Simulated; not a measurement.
## MgS: O on a S site

Theory: DFT PBE, scalar-relativistic, plane waves, PAW. (420 eV cutoff, 2×2×2 k-mesh, shifted by half a step, Gaussian smearing of 0.01 eV, collinear spin in charge +1, -1 alone)

Host crystal, relaxed:

```cif
data_structure
_symmetry_space_group_name_H-M 'P 1'
_symmetry_Int_Tables_number 1
_cell_length_a 4.0285
_cell_length_b 4.0285
_cell_length_c 4.0285
_cell_angle_alpha 60.000
_cell_angle_beta 60.000
_cell_angle_gamma 60.000
_cell_volume 46.23
loop_
_atom_site_label
_atom_site_type_symbol
_atom_site_fract_x
_atom_site_fract_y
_atom_site_fract_z
_atom_site_occupancy
Mg1 Mg 0.00000 0.00000 0.00000 1
S1 S 0.75000 0.75000 0.75000 1
```

Supercell of 32 atoms, rows in host cell vectors: 1 1 1; 1 1 -3; -3 1 1. Atoms relax at the host's cell, keeping the symmetry that the supercell leaves at the site. The cell is small, so energies carry finite-size errors of tenths of an eV. The host's Kohn–Sham gap is 3.37 eV. Atoms are taken from and returned to the elements' standard states. Charged cells are corrected for image charges with the computed static dielectric tensor (mean 6.7) and aligned with the host's potential at far atoms (alignment terms reach 0.37 eV; the program doubts the alignment in some charges, where it is up to 0.37 eV). No band-filling term is added, and the Fermi level counts from the host's valence band top.

Defect: O on a S site at (0.750, 0.750, 0.750) of the host cell.

**Question.** What is the formation energy of the neutral defect?

**Answer.** -1.46 eV.

**Question.** Does the neutral defect carry a moment, and how do its surroundings relax?

**Answer.** The neutral run had no spin polarisation, so a moment wasn't tested. The nearest neighbours before are 4 Mg at 2.47 Å; after relaxation the atoms near the site are 4 Mg at 2.11 Å; the largest move is 0.35 Å.

**Question.** Charges +1, 0, -1 were computed. Which is stable where in the gap?

**Answer.** Among the charges computed the stable one is 0 at the valence band top and stays so across the gap. In charge +1, -1 the extra carrier would gain by moving to a band edge of the host, so it isn't bound in the gap. In charge +1, -1 the cell has partly filled bands: a level of the defect may be part filled, the carrier may sit in the host's bands, or levels may cross between the k points, so transitions that involve it are doubtful. Levels between neighbouring charges: (+1/0) -0.16 eV, (0/-1) 3.84 eV.

Timing: 7 of the runs behind this (inputs of 2 to 32 atoms) took 5.3 s to 1.7 min of wall time each (median 39 s), on 1 to 10 threads of Arm Neoverse V1 or Intel Xeon Platinum 8259CL (Skylake/Cascade Lake), where recorded. Among them: PBE single point, 11 s on 4 threads; PBE relaxation (3 runs), 76 s to 1.7 min each on 4 threads. Launch command of the longest: `dft run input.yaml --threads 4 --pin off --max-ram 6144MiB --backend cpu --events-out ev --progress --plain --runs-dir out`. The times give a sense of scale, and aren't a controlled comparison. Some machines were shared, so the times are rough. The program was a development build.
